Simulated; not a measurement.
# BeTe: the gap under strain

BeTe, P6_3mc, a = 3.990 Å, c = 6.586 Å. This isn't the usual stable structure of the compound. The program: PBE, PAW, 420 eV, Γ-centred 12×12×4 mesh on 4 atoms, Gaussian smearing 0.02 eV; no spin polarisation. Series: uniaxial strain along c, with a, b and atoms relaxed; x is the strain in per cent. The gap is sought over the whole zone.

| x (%) | gap y (eV) |
| --- | --- |
| -3.0 | 2.061 |
| -2.0 | 2.160 |
| -1.0 | 2.201 |
| 0.0 | 2.241 |
| 1.0 | 2.280 |
| 2.0 | ? |
| 3.0 | 2.250 |

Problem. Fit y = E0 + c1 x + c2 x² to the other rows, give the deformation potential for this strain, and predict the missing gap.

Solution. Least squares on the rows shown. y = 2.2497 + 0.031014 x − 0.010143 x². The deformation potential is 100 c1 = 3.10 eV per unit strain. The two rows next to zero alone give 3.91 eV per unit strain, the better figure for small strains. At x = 2.0 the fit asked for gives 2.271 eV. The run gave 2.288 eV, so the fit is 0.017 eV too low, 7.5 % of the span of the series, against an rms of 0.008 eV on the fitted rows. With a term in x³ added, a fit to the same known rows predicts 2.272 eV, no real gain. The records add, with no proof that it causes the miss: this run shares the points of its band edges only with the row at 3.0 %; in the others an edge lies at another point of the zone, so the fit mostly follows another valley.

Spin-orbit coupling is left out, which matters for the bands of heavy elements. Semilocal functionals give gaps under the measured ones; changes of the gap mostly carry over better.

Cost: 7 runs of about 17 core-minutes in all, on Arm Neoverse N1 (shared hosts).